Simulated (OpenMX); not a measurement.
# ZrSe2 (P-3m1) in OpenMX: a series of runs

One crystal, ZrSe2, is run at these levels: PBE; tasks: band structure.

Everything below comes from runs of OpenMX 3.8.5. Logs are shortened: lines on timing, memory, paths and dates and some standing lists are left out, and cuts for length are marked.

**Experimental background.**

“Stress-Tuned Optical Transitions in Layered 1T-MX2 (M= Hf, Zr, Sn; X= S, Se) Crystals”, 2022, arxiv:2210.12074 quotes, for a bulk crystal of ZrSe2: band gap 1.2 eV (indirect).

The runs below are set against these values where they give the same quantity.

## 1. The crystal as given

It takes space group P-3m1 (No. 164, trigonal). Conventional cell: a = 3.798 Å, b = 3.798 Å, c = 6.192 Å, α = 90.00°, β = 90.00°, γ = 120.00°. Around Zr (site symmetry -3m) lie 6 Se at 2.68 Å. Se (site symmetry 3m) is surrounded by 3 Zr at 2.68 Å.

## 2. Band structure, PBE

The input, ZrSe2.dat:

```
System.CurrrentDirectory             ./
System.Name                          ZrSe2
DATA.PATH                            ./DFT_DATA13
level.of.stdout                      1
level.of.fileout                     1
Species.Number                       2
<Definition.of.Atomic.Species
  Zr  Zr7.0-s3p2d2           Zr_PBE13
  Se  Se7.0-s3p2d2           Se_PBE13
Definition.of.Atomic.Species>

Atoms.Number                         3
Atoms.SpeciesAndCoordinates.Unit     FRAC
<Atoms.SpeciesAndCoordinates
    1  Zr    0.0000000000    0.0000000000    0.0000000000   6.000  6.000
    2  Se    0.6666666667    0.3333333333    0.7500000000   3.000  3.000
    3  Se    0.3333333333    0.6666666667    0.2500000000   3.000  3.000
Atoms.SpeciesAndCoordinates>

Atoms.UnitVectors.Unit               Ang
<Atoms.UnitVectors
     3.7980000000    0.0000000000    0.0000000000
    -1.8990000000    3.2891644836    0.0000000000
     0.0000000000    0.0000000000    6.1920000000
Atoms.UnitVectors>

scf.XcType                           GGA-PBE
scf.SpinPolarization                 off
scf.ElectronicTemperature            580.226
scf.energycutoff                     400.0
scf.maxIter                          100
scf.EigenvalueSolver                 band
scf.Kgrid                            9 9 5
scf.Mixing.Type                      rmm-diisk
scf.Init.Mixing.Weight               0.05
scf.Min.Mixing.Weight                0.001
scf.Max.Mixing.Weight                0.3
scf.Mixing.History                   25
scf.Mixing.StartPulay                8
scf.criterion                        1.0e-8
scf.stress.tensor                    on
MD.Type                              nomd
Band.dispersion                      on
Band.Nkpath                          9
<Band.kpath
    9   0.000000  0.000000  0.000000    0.500000  0.000000  0.000000  G M
    5   0.500000  0.000000  0.000000    0.333333  0.333333  0.000000  M K
   10   0.333333  0.333333  0.000000    0.000000  0.000000  0.000000  K G
    5   0.000000  0.000000  0.000000    0.000000  0.000000  0.500000  G A
    9   0.000000  0.000000  0.500000    0.500000  0.000000  0.500000  A L
    5   0.500000  0.000000  0.500000    0.333333  0.333333  0.500000  L H
   10   0.333333  0.333333  0.500000    0.000000  0.000000  0.500000  H A
    5   0.500000  0.000000  0.500000    0.500000  0.000000  0.000000  L M
    5   0.333333  0.333333  0.000000    0.333333  0.333333  0.500000  K H
Band.kpath>
```

Potentials or basis: OpenMX 2013 PBE set, Zr7.0-s3p2d2, Se7.0-s3p2d2, grid cutoff 400 Ry.

Run with:

```console
$ openmx ZrSe2.dat -nt 1 > ZrSe2.std
```

ZrSe2.out:

```text
Required cutoff energy (Ryd) for 3D-grids = 400.0000
      Used cutoff energy (Ryd) for 3D-grids = 408.7435, 408.7435, 405.4737
  Num. of grids of a-, b-, and c-axes = 40, 40, 75

  Num.Grid1.    40
  Num.Grid2.    40
  Num.Grid3.    75

  Cell_Volume =    521.997000537409 (Bohr^3)
  GridVol     =      0.004349975004 (Bohr^3)
  Cell vectors (bohr) of the grid cell (gtv)
    gtv_a =  0.179429482616,  0.000000000000,  0.000000000000
    gtv_b = -0.089714741308,  0.155390490134,  0.000000000000
    gtv_c =  0.000000000000,  0.000000000000,  0.156015777617
    |gtv_a| =  0.179429482616
    |gtv_b| =  0.179429482617
    |gtv_c| =  0.156015777617

***********************************************************

***********************************************************
                  SCF history at MD= 1
***********************************************************

   SCF=   1  NormRD=  1.000000000000  Uele= -17.215300852130
   SCF=   2  NormRD=  1.102523329804  Uele= -17.276892842963
   SCF=   3  NormRD=  1.052018222468  Uele= -17.290579183370
   SCF=   4  NormRD=  0.538684408925  Uele= -17.437575962475
   SCF=   5  NormRD=  0.326458841907  Uele= -17.483792962368
   SCF=   6  NormRD=  0.227693085846  Uele= -17.480111863698
   SCF=   7  NormRD=  0.161855691593  Uele= -17.473842658267
   SCF=   8  NormRD=  0.116038112911  Uele= -17.469212025640
   SCF=   9  NormRD=  0.008417961482  Uele= -17.460787704540
   SCF=  10  NormRD=  0.015713818734  Uele= -17.452015820375
   SCF=  11  NormRD=  0.001109672626  Uele= -17.456691847007
   SCF=  12  NormRD=  0.000083520627  Uele= -17.456516952435
   SCF=  13  NormRD=  0.000012164696  Uele= -17.456483829240
   SCF=  14  NormRD=  0.000000438908  Uele= -17.456486990138
   SCF=  15  NormRD=  0.000000215124  Uele= -17.456486889523
   SCF=  16  NormRD=  0.000000018251  Uele= -17.456486880025

***********************************************************
        Total energy (Hartree) at MD = 1
***********************************************************

  Uele.        -17.456486880025

  Ukin.         20.697373418303
  UH0.        -684.103363122737
  UH1.           0.015096479331
  Una.         -36.567280349905
  Unl.          12.424083509251
  Uxc0.         -6.619150403987
  Uxc1.         -6.619150403987
  Ucore.       632.239620332873
  Uhub.          0.000000000000
  Ucs.           0.000000000000
  Uzs.           0.000000000000
  Uzo.           0.000000000000
  Uef.           0.000000000000
  UvdW           0.000000000000
  Utot.        -68.532770540857

  Note:
[... 19 lines left out ...]
  (see also PRB 72, 045121(2005) for the energy contributions)

  Chemical potential (Hartree)      -0.193372158620

***********************************************************
           Eigenvalues (Hartree) of SCF KS-eq.
***********************************************************

   Chemical Potential (Hatree) =  -0.19337215861981
   Number of States            =  24.00000000000004
   Eigenvalues
              Up-spin           Down-spin

   kloop=0
   k1=  -0.44444 k2=  -0.44445 k3=  -0.40000

    1   -2.01912780002884  -2.01912780002884
    2   -1.21800467586834  -1.21800467586834
    3   -1.21398006745270  -1.21398006745270
    4   -1.21362001423775  -1.21362001423775
    5   -0.65125386501107  -0.65125386501107
    6   -0.63673071179004  -0.63673071179004
[... 10 lines left out ...]
   17    0.00162102891509   0.00162102891509
   18    0.01709315472354   0.01709315472354
   [... 39 higher levels ...]

   kloop=1
   k1=  -0.44444 k2=  -0.44445 k3=  -0.20000

    1   -2.01912878438688  -2.01912878438688
    2   -1.21800552049162  -1.21800552049162
    3   -1.21397918338261  -1.21397918338261
    4   -1.21361820681845  -1.21361820681845
    5   -0.64971029689652  -0.64971029689652
    6   -0.63859051994116  -0.63859051994116
[... 10 lines left out ...]
   17   -0.01522497497419  -0.01522497497419
   18    0.03811803633181   0.03811803633181
   [... 39 higher levels ...]

   [... 200 further k-points ...]

   kloop=202
   k1=   0.00000 k2=  -0.00000 k3=   0.00000

    1   -2.01965170557716  -2.01965170557716
    2   -1.21559737072736  -1.21559737072736
    3   -1.21175747980016  -1.21175747980016
    4   -1.21172602047921  -1.21172602047921
    5   -0.68636151609582  -0.68636151609582
    6   -0.63960592275703  -0.63960592275703
[... 10 lines left out ...]
   17   -0.04240804052748  -0.04240804052748
   18   -0.00585096597829  -0.00585096597829
   [... 39 higher levels ...]

***********************************************************
                   Mulliken populations
***********************************************************

  Total spin moment (muB)   0.000000000

                    Up spin      Down spin     Sum           Diff
      1   Zr      5.617518040  5.617518040  11.235036081   0.000000000
      2   Se      3.191240980  3.191240980   6.382481960   0.000000000
      3   Se      3.191240980  3.191240980   6.382481960   0.000000000

 Sum of MulP: up   =    12.00000 down          =    12.00000
              total=    24.00000 ideal(neutral)=    24.00000

  Decomposed Mulliken populations

    1   Zr          Up spin      Down spin     Sum           Diff
            multiple
  s           0    0.997569849  0.997569849   1.995139698   0.000000000
   sum over m      0.997569849  0.997569849   1.995139698   0.000000000
  s           1    0.181690540  0.181690540   0.363381079   0.000000000
   sum over m      0.181690540  0.181690540   0.363381079   0.000000000
  s           2    0.000562082  0.000562082   0.001124164   0.000000000
   sum over m      0.000562082  0.000562082   0.001124164   0.000000000
   sum over m+mul  1.179822470  1.179822470   2.359644941   0.000000000
  px          0    0.993804897  0.993804897   1.987609794   0.000000000
  py          0    0.993819313  0.993819313   1.987638627   0.000000000
  pz          0    0.994009179  0.994009179   1.988018358   0.000000000
   sum over m      2.981633389  2.981633389   5.963266779   0.000000000
  px          1    0.098659808  0.098659808   0.197319616   0.000000000
  py          1    0.098706751  0.098706751   0.197413503   0.000000000
  pz          1    0.103296030  0.103296030   0.206592060   0.000000000
   sum over m      0.300662589  0.300662589   0.601325179   0.000000000
   sum over m+mul  3.282295979  3.282295979   6.564591957   0.000000000
  d3z^2-r^2   0    0.166826819  0.166826819   0.333653639   0.000000000
  dx^2-y^2    0    0.231873930  0.231873930   0.463747859   0.000000000
  dxy         0    0.232312530  0.232312530   0.464625060   0.000000000
  dxz         0    0.281215760  0.281215760   0.562431521   0.000000000
  dyz         0    0.281205449  0.281205449   0.562410898   0.000000000
   sum over m      1.193434489  1.193434489   2.386868977   0.000000000
  d3z^2-r^2   1   -0.011802305 -0.011802305  -0.023604610   0.000000000
  dx^2-y^2    1   -0.008410126 -0.008410126  -0.016820251   0.000000000
  dxy         1   -0.008413503 -0.008413503  -0.016827006   0.000000000
  dxz         1   -0.004705864 -0.004705864  -0.009411728   0.000000000
  dyz         1   -0.004703099 -0.004703099  -0.009406198   0.000000000
   sum over m     -0.038034897 -0.038034897  -0.076069795   0.000000000
   sum over m+mul  1.155399591  1.155399591   2.310799183   0.000000000

    2   Se          Up spin      Down spin     Sum           Diff
            multiple
  s           0    0.964618677  0.964618677   1.929237353   0.000000000
   sum over m      0.964618677  0.964618677   1.929237353   0.000000000
  s           1    0.007608183  0.007608183   0.015216366   0.000000000
   sum over m      0.007608183  0.007608183   0.015216366   0.000000000
  s           2    0.000104843  0.000104843   0.000209686   0.000000000
   sum over m      0.000104843  0.000104843   0.000209686   0.000000000
   sum over m+mul  0.972331703  0.972331703   1.944663406   0.000000000
  px          0    0.711862740  0.711862740   1.423725480   0.000000000
  py          0    0.711894278  0.711894278   1.423788557   0.000000000
  pz          0    0.726864524  0.726864524   1.453729047   0.000000000
   sum over m      2.150621542  2.150621542   4.301243084   0.000000000
  px          1    0.004610038  0.004610038   0.009220077   0.000000000
  py          1    0.004600936  0.004600936   0.009201872   0.000000000
  pz          1    0.006877246  0.006877246   0.013754493   0.000000000
   sum over m      0.016088221  0.016088221   0.032176442   0.000000000
   sum over m+mul  2.166709763  2.166709763   4.333419526   0.000000000
  d3z^2-r^2   0    0.013081643  0.013081643   0.026163287   0.000000000
  dx^2-y^2    0    0.009083995  0.009083995   0.018167990   0.000000000
  dxy         0    0.009096324  0.009096324   0.018192647   0.000000000
  dxz         0    0.011208254  0.011208254   0.022416509   0.000000000
  dyz         0    0.011202355  0.011202355   0.022404711   0.000000000
   sum over m      0.053672572  0.053672572   0.107345144   0.000000000
  d3z^2-r^2   1   -0.000152086 -0.000152086  -0.000304173   0.000000000
  dx^2-y^2    1   -0.002187308 -0.002187308  -0.004374616   0.000000000
  dxy         1   -0.002183181 -0.002183181  -0.004366361   0.000000000
  dxz         1    0.001522834  0.001522834   0.003045668   0.000000000
  dyz         1    0.001526683  0.001526683   0.003053365   0.000000000
   sum over m     -0.001473058 -0.001473058  -0.002946117   0.000000000
   sum over m+mul  0.052199514  0.052199514   0.104399027   0.000000000

    3   Se          Up spin      Down spin     Sum           Diff
            multiple
  s           0    0.964618677  0.964618677   1.929237353   0.000000000
   sum over m      0.964618677  0.964618677   1.929237353   0.000000000
  s           1    0.007608183  0.007608183   0.015216366   0.000000000
   sum over m      0.007608183  0.007608183   0.015216366   0.000000000
  s           2    0.000104843  0.000104843   0.000209686   0.000000000
   sum over m      0.000104843  0.000104843   0.000209686   0.000000000
   sum over m+mul  0.972331703  0.972331703   1.944663406   0.000000000
  px          0    0.711862740  0.711862740   1.423725480   0.000000000
  py          0    0.711894278  0.711894278   1.423788557   0.000000000
  pz          0    0.726864524  0.726864524   1.453729047   0.000000000
   sum over m      2.150621542  2.150621542   4.301243084   0.000000000
  px          1    0.004610038  0.004610038   0.009220077   0.000000000
  py          1    0.004600936  0.004600936   0.009201872   0.000000000
  pz          1    0.006877246  0.006877246   0.013754493   0.000000000
   sum over m      0.016088221  0.016088221   0.032176442   0.000000000
   sum over m+mul  2.166709763  2.166709763   4.333419526   0.000000000
  d3z^2-r^2   0    0.013081643  0.013081643   0.026163287   0.000000000
  dx^2-y^2    0    0.009083995  0.009083995   0.018167990   0.000000000
  dxy         0    0.009096324  0.009096324   0.018192647   0.000000000
  dxz         0    0.011208254  0.011208254   0.022416509   0.000000000
  dyz         0    0.011202355  0.011202355   0.022404711   0.000000000
   sum over m      0.053672572  0.053672572   0.107345144   0.000000000
  d3z^2-r^2   1   -0.000152086 -0.000152086  -0.000304173   0.000000000
  dx^2-y^2    1   -0.002187308 -0.002187308  -0.004374616   0.000000000
  dxy         1   -0.002183181 -0.002183181  -0.004366361   0.000000000
  dxz         1    0.001522834  0.001522834   0.003045668   0.000000000
  dyz         1    0.001526683  0.001526683   0.003053365   0.000000000
   sum over m     -0.001473058 -0.001473058  -0.002946117   0.000000000
   sum over m+mul  0.052199514  0.052199514   0.104399027   0.000000000

***********************************************************
       xyz-coordinates (Ang) and forces (Hartree/Bohr)
***********************************************************

<coordinates.forces
  3
    1    Zr     0.00000   0.00000   0.00000   0.000000000043  0.000000000000  0.000000000001
    2    Se     1.89900   1.09639   4.64400  -0.000065013667  0.000070617980 -0.012211751175
    3    Se    -0.00000   2.19278   1.54800   0.000065013625 -0.000070617980  0.012211751175
coordinates.forces>

***********************************************************
       Fractional coordinates of the final structure
***********************************************************

     1     Zr     0.00000000000000   0.00000000000000   0.00000000000000
     2     Se     0.66666666670000   0.33333333330000   0.75000000000000
     3     Se     0.33333333330000   0.66666666670000   0.25000000000000
```

It took 1.7 min on 1 thread of Arm Neoverse V1, shared host; peak memory 0.84 GiB.

What came out:

```yaml
Free_energy: -1864.8726 eV
Pressure: 3.2 GPa
Largest_force: 0.628 eV/Å
Band_gap_on_the_k_mesh: 0.27 eV, indirect (least direct gap 0.90 eV)
Band_gap_along_the_path: 0.24 eV, indirect (least direct gap 0.90 eV)
Mulliken_charges: Zr +0.76; Se -0.38 e
```

Forces on the atoms (eV/Å):
```
Zr   0.000  0.000  0.000
Se  -0.003  0.004 -0.628
Se   0.003 -0.004  0.628
```

Levels at the corners of the path, in eV from the valence-band top:
```tsv
point	band 8	band 9	band 10	band 11	band 12	band 13	band 14	band 15	band 16	band 17
Γ	-2.86	-2.85	-0.08	-0.08	0.00	0.90	0.91	1.46	4.22	4.22
M	-3.03	-2.78	-2.63	-2.19	-1.43	0.43	2.37	2.72	4.83	4.97
K	-3.67	-3.67	-2.40	-2.40	-1.85	1.58	2.48	2.49	4.05	4.05
Γ	-2.86	-2.85	-0.08	-0.08	0.00	0.90	0.91	1.46	4.22	4.22
A	-2.81	-2.81	-2.05	-0.25	-0.25	0.87	0.88	1.83	4.63	4.64
L	-3.69	-2.80	-2.63	-1.13	-1.04	0.24	2.36	2.70	4.40	5.30
H	-3.83	-3.46	-2.47	-2.09	-2.09	1.64	2.10	2.10	4.85	4.86
A|L	-2.81	-2.81	-2.05	-0.25	-0.25	0.87	0.88	1.83	4.63	4.64
M|K	-3.03	-2.78	-2.63	-2.19	-1.43	0.43	2.37	2.72	4.83	4.97
H	-3.83	-3.46	-2.47	-2.09	-2.09	1.64	2.10	2.10	4.85	4.86
```

Caveat: Mulliken charges move with the basis; this functional lacks dispersion, which binds the layers, so the pressure and a relaxed spacing across them are unreliable; the basis of atomic orbitals isn't converged, which shifts pressures, moduli and gaps.

(Part 1 of 2 ends here.)
